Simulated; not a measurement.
# MnH₂O₂ (P-3m1) under several functionals

Plane-wave DFT with scalar-relativistic PAW potentials. The same structure was relaxed (cell and atoms, symmetry kept) in separate runs at each level. Spin is collinear.

How do the levels LDA, PBE, PBE+D3(BJ) compare?

```tsv
level	cutoff (eV)	k mesh	V (Å³/atom)	a (Å)	c (Å)	gap (eV)	largest moment (μB)
LDA	420	12×12×8	8.102	3.249	4.432	0.37	4.11
PBE+D3(BJ)	420	12×12×8	8.805	3.330	4.583	0.58	4.20
PBE	420	12×12×8	9.416	3.361	4.812	0.46	4.22
```

The usual order of volumes, LDA < PBE, holds here (8.102, 9.416 Å³/atom). As a rule LDA overbinds; PBE's gradient term for exchange weakens bonds. Adding D3 to PBE changes the volume by -6.5 %; the term is attractive, so it pulls cells in, most where layers or molecules are weakly bound. Each gap belongs to its own cell, so it mixes the functional's effect with that of the volume; gaps are the least found on the k mesh or on a band path.

The cell holds one magnetic atom, so it can only be ferromagnetic; an antiferromagnetic order may lie lower.

Wall times with 5 atoms in the input: PBE+D3(BJ) cell relaxation, 1.7 min; LDA cell relaxation, 2.7 min; PBE cell relaxation, 3.2 min. They ran on one thread (processor not recorded). Each time covers all that its run computed. The program was a development build.
